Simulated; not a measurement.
Relaxed structure of SiF4 on the (001) surface of SnSe₂, two molecules per 51.1 Å² (the molecule's atoms stand last):

```xyz
22
Lattice="7.6781 0.0000 0.0000 -3.8390 6.6494 0.0000 0.0000 0.0000 23.0009" Properties=species:S:1:pos:R:3 pbc="T T T"
Se    1.9195    1.1082    8.0000
Se    0.0000    4.4330    8.0000
Se    5.7586    1.1082    8.0000
Se    3.8390    4.4330    8.0000
Sn    0.0030    0.0021    9.5932
Sn   -1.9191    3.3235    9.5960
Sn    3.8355    0.0035    9.5900
Sn    1.9193    3.3225    9.5975
Se   -0.0035    2.2112   11.1894
Se   -1.9114    5.5461   11.1889
Se    3.8420    2.2141   11.1845
Se    1.9186    5.5457   11.1832
Si    2.5897    4.3006   14.7558
F     3.9360    4.3790   13.9405
F     1.9904    5.7500   14.9361
F     2.8817    3.6772   16.1760
F     1.5520    3.3857   14.0021
Si    6.5167    6.4986   15.4548
F     7.0543    7.4718   14.3354
F     4.9635    6.7201   15.6316
F     7.2456    6.8068   16.8177
F     6.7746    4.9975   15.0453
```

Computed with DFT PBE+D3(BJ), scalar-relativistic, plane waves, PAW. Cutoff 420 eV; k points 3×3×1 on the computed 22-atom cell (Γ-centred); Gaussian smearing, width 0.05 eV; no spin polarisation. A dipole correction removes the field between periodic images along c.

The slab and the molecular layer are also computed alone at these places.

**Question.** How does the adsorption energy per molecule split into interaction and deformation?

**Answer.** E_ads = -0.258 eV: interaction of the rigid parts -0.164 eV, deformation of the slab +0.002 eV, deformation of the molecule with its lateral interactions -0.096 eV.

**Question.** How much charge moves across the plane at z = 12.56 Å, midway between slab and molecule?

**Answer.** No net charge (under 0.01 e); half the integral of |Δρ| is 0.05 e.

**Question.** How does the density difference (whole less rigid parts, positive where electrons gather), summed over the plane, run along c?

**Answer.**
| z (Å) | Δρ (e/Å) |
| --- | --- |
| 6.04 | 0.000 |
| 6.18 | 0.000 |
| 6.47 | 0.000 |
| 6.61 | 0.000 |
| 6.76 | 0.000 |
| 7.04 | 0.000 |
| 7.19 | 0.000 |
| 7.33 | 0.000 |
| 7.62 | 0.000 |
| 7.76 | 0.000 |
| 7.91 | 0.000 |
| 8.19 | 0.000 |
| 8.34 | 0.000 |
| 8.48 | 0.000 |
| 8.77 | 0.000 |
| 8.91 | 0.000 |
| 9.06 | 0.000 |
| 9.34 | 0.000 |
| 9.49 | 0.000 |
| 9.63 | 0.000 |
| 9.92 | 0.000 |
| 10.06 | 0.000 |
| 10.21 | 0.000 |
| 10.49 | 0.001 |
| 10.64 | 0.002 |
| 10.78 | 0.002 |
| 11.07 | 0.001 |
| 11.21 | 0.000 |
| 11.36 | -0.001 |
| 11.64 | -0.001 |
| 11.79 | 0.000 |
| 11.93 | 0.001 |
| 12.22 | 0.002 |
| 12.36 | 0.002 |
| 12.51 | 0.002 |
| 12.79 | 0.002 |
| 12.94 | 0.002 |
| 13.08 | 0.001 |
| 13.37 | -0.001 |
| 13.51 | -0.001 |
| 13.66 | -0.001 |
| 13.94 | -0.001 |
| 14.09 | -0.005 |
| 14.23 | -0.007 |
| 14.52 | -0.004 |
| 14.66 | -0.002 |
| 14.81 | -0.001 |
| 15.09 | -0.001 |
| 15.24 | 0.001 |
| 15.38 | 0.002 |
| 15.67 | 0.002 |
| 15.81 | 0.002 |
| 15.96 | 0.001 |
| 16.24 | 0.001 |
| 16.39 | 0.000 |
| 16.53 | 0.000 |
| 16.82 | 0.000 |
| 16.96 | 0.000 |
| 17.11 | 0.000 |
| 17.39 | 0.000 |
| 17.54 | 0.000 |
| 17.68 | 0.000 |
| 17.97 | 0.000 |
| 18.11 | 0.000 |
| 18.26 | 0.000 |
| 18.54 | 0.000 |
| 18.69 | 0.000 |
| 18.83 | 0.000 |
| 19.12 | 0.000 |
| 19.26 | 0.000 |

Wall-clock times, where recorded: PBE+D3(BJ) cell relaxation (3 atoms), 3.5 s on 4 threads; PBE+D3(BJ) single point (3 runs, 10 to 22 atoms), 4.1 to 17 s each on 4 threads; PBE+D3(BJ) relaxation (4 runs, 5 to 22 atoms), 5.4 s to 7.7 min each on 1 to 4 threads. They ran on AMD EPYC 9R45 (Zen 5) or Intel Xeon 6975P-C (Granite Rapids), where recorded. Launch command of the longest: `dft run input.yaml --threads 4 --pin off --max-ram 10240MiB --backend cpu --events-out ev --progress --plain --runs-dir out`. Each time covers all that its run computed. Some hosts were shared, and the program was a development build.
